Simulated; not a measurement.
**InAs under changes of volume**

One of the cells (28.529 Å³/atom); the others are scaled copies at fixed shape and fractional positions:

```
In As
1.0
     4.31140    0.00000    0.00000
    -2.15570    3.73378    0.00000
     0.00000    0.00000    7.08879
In As
2 2
Direct
  0.33333 0.66667 0.00059
  0.66667 0.33333 0.50059
  0.33333 0.66667 0.37491
  0.66667 0.33333 0.87491
```

Measurements of this composition are mostly on another form, of space group No. 216.

```yaml
Program: an electronic-structure code
Functional: PBEsol
Potentials_or_basis: all-electron LAPW, scalar-relativistic
Cutoff: 275 eV (chosen from the basis error)
Basis_error_allowed: 0.001 eV/atom
k_mesh: 7 × 7 × 4
Occupations: fermi-dirac, width 0.05 eV
Spin: no spin polarisation
```

```csv
volume (Å³/atom),energy over the lowest point (meV/atom),pressure (GPa),largest force (eV/Å)
26.817,12.53,3.1,0.019
27.387,3.91,1.7,0.013
27.958,0.00,0.5,0.008
28.529,?,?,?
29.099,4.34,-1.6,0.002
29.670,11.72,-2.5,0.006
30.240,22.06,-3.3,0.010
```

**Question.** What does the run at 28.529 Å³/atom give?

**Answer.** Energy over the lowest point 0.30 meV/atom; pressure -0.6 GPa; largest force 0.003 eV/Å.

Worked out: A Birch-Murnaghan fit of order 3 (a polynomial in V^(-2/3)) to the other rows has its minimum at 28.20 Å³/atom with B0 = V·E''(V) = 56 GPa and B' = 4.7 at fixed shape and positions, which overstates the stiffness. It gives 0.30 meV/atom at 28.529 Å³/atom, against the run's 0.30, and -dE/dV = -0.6 GPa, against -0.6.

Energies are extrapolated to zero smearing.

Timing: 7 timed runs behind this (PBEsol single point; inputs of 4 atoms) took 27 to 31 s of wall time each (median 29 s), on 2 threads of AMD EPYC 7R13 (Zen 3). Launch command: `dft run input.yaml --threads 2 --pin off --max-ram 8192MiB --backend cpu --events-out ev --progress --plain --runs-dir out`. The hosts were shared, so the times are rough. The program was a development build.
